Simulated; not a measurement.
Runs of the program on Sb. It takes space group Pm-3m (No. 221, cubic). Conventional cell: a = 3.160 Å, b = 3.160 Å, c = 3.160 Å, α = 90.00°, β = 90.00°, γ = 90.00°. Sb (site symmetry m-3m) is surrounded by 6 Sb at 3.16 Å. This isn't the form of Sb at room conditions, which is rhombohedral.

```tsv
task	level	potentials or basis	spin	cell	k mesh	cutoff (eV)	smearing	driver	optimizer	fmax	steps	filter	other keys	mesh quality	gap on the mesh (eV)	pressure (GPa)	relaxed volume (Å³/atom)
relaxation of cell and atoms	RPBE+D3(BJ)+ATM	PseudoDojo stringent	SOC, no magnetisation	relaxed	6 × 6 × 6	1361	methfessel-paxton 0.1 eV	calculator	LBFGS	0.02	30	FrechetCellFilter	scf.mixing.preconditioner = kerker; basis.ecutrho_ratio = 9	not flagged	-	0.0	23.33
ladder of functionals	BLYP	built-in PAW	SOC, no magnetisation	as given	8 × 8 × 8	420	fermi-dirac 0.1 eV	chain	-	-	-	-	-	not flagged	none	1.9	-
density of states	LDA+D4	built-in PAW	off	as given	5 × 5 × 5	420	fermi-dirac 0.025 eV	chain	-	-	-	-	scf.mixing.algorithm = broyden; scf.mixing.beta = 0.1	coarse	none	(b)	-
single point	r2SCAN	NC	collinear, random start	as given	8 × 8 × 8	1230	gaussian 0.025 eV	chain	-	-	-	-	-	not flagged	none	(a)	-
band structure	LDA	PseudoDojo standard	SOC, no magnetisation	as given	8 × 8 × 8	1088	tetrahedron	chain	-	-	-	-	-	not flagged	none	-5.9	-
relaxation of cell and atoms	LDA	JTH PAW LDA	off	relaxed from: volume scaled by 1.04	8 × 8 × 8	1950	tetrahedron	chain	-	-	-	-	accuracy = medium; scf.occupations.width = left out; …	not flagged	none	0.0	27.89
ladder of functionals	BLYP	built-in PAW	SOC, no magnetisation	as given	8 × 8 × 8	420	fermi-dirac 0.1 eV	-	-	-	-	-	-	not flagged	none	1.9	-
single point	PBEsol	built-in PAW	off	cell strained at random at fixed volume	6 × 7 × 7	420	fermi-dirac 0.1 eV	calculator	-	-	-	-	-	not flagged	-	-4.8	-
```

Task: Fill in the values left out.

Result: (a) -3.3; (b) -8.2.

Caveats: some runs use coarse meshes; the potentials were made for another functional, which shifts forces and pressure (some runs); the thresholds are loose for stress (some runs); with tetrahedron occupations forces and stress needn't match the slope of the energy (some runs); the volume moved by over 15 % (some runs); pairwise dispersion overbinds metals, which lowers pressure and volume (some runs); the dispersion damping was fitted for another functional or another form of the correction (some runs); the PAW data sets come from PBE, with cores solved anew for the run's functional, which leaves a small shift of forces and pressure (some runs).

A k mesh can miss the band edges, and rows without SOC leave out spin-orbit coupling on Sb.

A gap of «none» marks a metal or a gap under the smearing width.

The runs don't all hold the same shells in valence.

Runs at the PBE level aren't shown here.

Timing: 8 timed runs behind this took 1.6 to 32 s of wall time each (median 8.2 s), on 2 threads of Arm Neoverse V1. For example: PBEsol single point, 2.7 s; r2SCAN single point, 13 s; LDA cell relaxation, 16 s; LDA band structure with spin-orbit coupling, 19 s. Each time covers all that its run computed. The hosts were shared with other jobs. The program was a development build.
